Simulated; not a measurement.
# GaAs under changes of volume

One of the cells (19.890 Å³/atom); the others are scaled copies at fixed shape and fractional positions:

```
CELL_PARAMETERS angstrom
2.67506 0.00000 0.00000
0.00000 5.26948 0.00000
0.00000 0.00000 2.82210
ATOMIC_POSITIONS crystal
As 0.00000 0.00000 0.00061
Ga 0.00000 0.50000 0.64939
```

Measurements of this composition are mostly on another form, of space group No. 216.

| Item | Value |
| --- | --- |
| Program | unnamed code |
| Functional | PBE |
| Potentials or basis | built-in PAW |
| Cutoff | 420 eV (not typed: the program's choice for these potentials) |
| k mesh | 10 × 5 × 9 |
| Occupations | fermi-dirac, width 0.05 eV |
| Spin | no spin polarisation |

| volume (Å³/atom) | energy over the lowest point (meV/atom) | pressure (GPa) | largest force (eV/Å) |
| --- | --- | --- | --- |
| 18.697 | 15.19 | 4.3 | 0.035 |
| 19.095 | ? | ? | ? |
| 19.493 | 1.53 | 1.3 | 0.054 |
| 19.890 | 0.00 | -0.1 | 0.061 |
| 20.288 | 1.54 | -1.2 | 0.068 |
| 20.686 | 5.84 | -2.3 | 0.075 |
| 21.084 | 12.62 | -3.2 | 0.080 |

Q: What does the run at 19.095 Å³/atom give?

A: Energy over the lowest point 6.47 meV/atom; pressure 2.7 GPa; largest force 0.045 eV/Å.

Worked out: A Birch-Murnaghan fit of order 3 (a polynomial in V^(-2/3)) to the other rows has its minimum at 19.88 Å³/atom with B0 = V·E''(V) = 62 GPa and B' = 4.3 at fixed shape and positions, which overstates the stiffness. It gives 6.46 meV/atom at 19.095 Å³/atom, against the run's 6.47, and -dE/dV = 2.7 GPa, against 2.7.

Energies are extrapolated to zero smearing.

Run times: 7 timed runs behind this (PBE single point; inputs of 2 atoms) needed 2.4 to 3.8 s of wall time each (median 2.7 s), on 2 threads of Arm Neoverse V2. Launch command: `dft run input.yaml --threads 2 --pin off --max-ram 5120MiB --backend cpu --events-out ev --progress --plain --runs-dir out`. The hosts were shared with other jobs. The program was a development build.
